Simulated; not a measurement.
# YSb2: convergence with k mesh

Input of the first run (k mesh 3 × 3 × 1); the others differ in this setting and in those tied to it:

The input input.yaml:

```yaml
crystal:
  lattice:
    - [1.801254, -3.185015, 0.0]
    - [1.801254, 3.185015, 0.0]
    - [0.0, 0.0, 7.516455]
  atoms:
    - { symbol: Sb, position: [0.0076, 0.502652, 0.326932] }
    - { symbol: Sb, position: [0.50847, -0.004633, 0.670522] }
    - { symbol: "Y", position: [0.001727, -0.011349, 0.000327] }
hamiltonian:
  xc: lda
  pseudopotentials: { kind: paw }
kpoints:
  mp_grid: { grid: [3, 3, 1] }
scf:
  occupations: { method: fermi_dirac, width: 0.05 }
output:
  forces: true
  stress: true
  eigenvalues: true
```

Potentials or basis: built-in PAW.

Run with:

```bash
$ dft run input.yaml --threads 2 --pin off --max-ram 5632MiB --backend cpu --events-out ev --progress --plain --runs-dir out
```

The cell isn't the ideal one: atoms moved at random, drawn with an rms of 0.05 Å.

The cell comes from a database or a generator and needn't be the stable form of this composition.

Hardware: 2 threads of Arm Neoverse V1, with other jobs on the host.

Q: The values tried are 3 × 3 × 1, 3 × 3 × 2, 4 × 4 × 2, 5 × 5 × 2, 6 × 6 × 3, 8 × 8 × 3, 10 × 10 × 4, 12 × 12 × 5, 14 × 14 × 6, loosest first. From which on does the pressure stay within 0.1 GPa of the tightest run that finished?

A: From 10 × 10 × 4 on.

```csv
k mesh,"energy less the tightest run, at zero smearing (meV/atom)",pressure (GPa),largest force (eV/Å),SCF cycles,CPU time (s),peak memory (GiB)
3 × 3 × 1,-65.77,-4.73,0.793,7,1.4,0.29
3 × 3 × 2,-114.74,-4.35,1.065,8,2.3,0.3
4 × 4 × 2,-62.56,-4.98,0.617,7,3.5,0.31
5 × 5 × 2,22.57,-4.41,0.411,7,5,0.32
6 × 6 × 3,1.21,-4.50,0.216,7,10,0.36
8 × 8 × 3,-5.09,-4.46,0.344,7,18,0.42
10 × 10 × 4,-0.56,-4.31,0.268,7,36,0.56
12 × 12 × 5,-1.91,-4.30,0.256,7,63,0.79
14 × 14 × 6,0.00,-4.27,0.277,7,100,1.1
```

Not settled before the last step: the energy (to 1 meV/atom), the largest force (to 0.005 eV/Å). Meshes of other sizes hit other points, so gaps and Fermi surfaces needn't settle smoothly. The tightest run that finished is the yardstick and may itself not be fully converged.

Caveat, for the tightest run too: the PAW data sets come from PBE, with cores solved anew for the run's functional, which leaves a small shift of forces and pressure. The run has no spin-orbit coupling, so splittings on Sb are missing.
